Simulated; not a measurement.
Clean, relaxed (001) surface of Si₂W, space group I4/mmm (No. 139) (top face towards +c; atoms held fixed, by place in the list: 1, 2, 3):

```
CELL_PARAMETERS angstrom
3.20250 0.00000 0.00000
0.00000 3.20250 0.00000
0.00000 0.00000 23.49489
ATOMIC_POSITIONS crystal
Si 0.00000 0.00000 0.36178
W 0.50000 0.50000 0.41684
Si 0.00000 0.00000 0.47189
Si 0.50000 0.50000 0.52567
W 0.00000 0.00000 0.58039
Si 0.50000 0.50000 0.63389
```

The calculation used DFT PBEsol, scalar-relativistic, plane waves, PAW. Cutoff 420 eV; k points 9×9×1 on the computed 6-atom cell (Γ-centred); Gaussian smearing, width 0.10 eV; no spin polarisation. The cell repeats along c with a dipole correction in the vacuum.

CH is adsorbed on the top face, one adsorbate per 10.3 Å², and relaxed from 3 starting sites (fractions of a and b). E_ads counts from the clean slab and the free adsorbate (spin-polarised where it has unpaired electrons); negative means bound. Heights count from the highest slab atom after relaxation. Δφ is the top face's. Δp counts per cell along +c. Bonded neighbours lie within 1.25 times the sum of covalent radii (1.35 for H) and, on that scale, within 12 % of the closest. With the adsorbate the cell is lengthened along c to keep the vacuum.

```tsv
start	ends at	E_ads (eV)	height (Å)	shortest contact	Δφ (eV)	Δp (e·Å)	whole?
top (Si) at (0.50, 0.50)	(0.50, 0.50), 1 bonded neighbour (Si)	-4.23	1.73	C–Si 1.73 Å	-0.82	+0.038	yes
bridge (Si-Si) at (0.00, 0.50)	(0.00, 0.50), 2 bonded neighbours (Si)	-6.36	0.85	C–Si 1.81 Å	-1.34	+0.078	yes
hollow (over W) at (0.00, 0.00)	(0.00, 0.00), 1 bonded neighbour (W)	-5.68	0.55	C–W 2.06 Å	-1.42	+0.077	yes
```

Among the sites tried, the lowest end comes from the bridge (Si-Si) at (0.00, 0.50) start; other sites may lie lower.

Each end is the local minimum or symmetric point that its start leads to. The slab is only 6.5 Å thick, so the energies aren't converged with thickness.

For at least one of the starts the bottom face's work function also shifts by over 0.1 eV: the slab is too thin to screen the adsorbate, so the work functions aren't converged with thickness.

The adsorbed runs have no spin polarisation, so weakly bound open-shell ends lie too high.

Wall time of the runs, where recorded: PBEsol relaxation (5 runs, 2 to 8 atoms), 24 s to 2.2 min each; PBEsol cell relaxation (3 atoms), 1.7 min. They ran on one thread of various Intel Xeon processors (where recorded). Each time covers all that its run computed. Some hosts were shared, and the program was a development build.
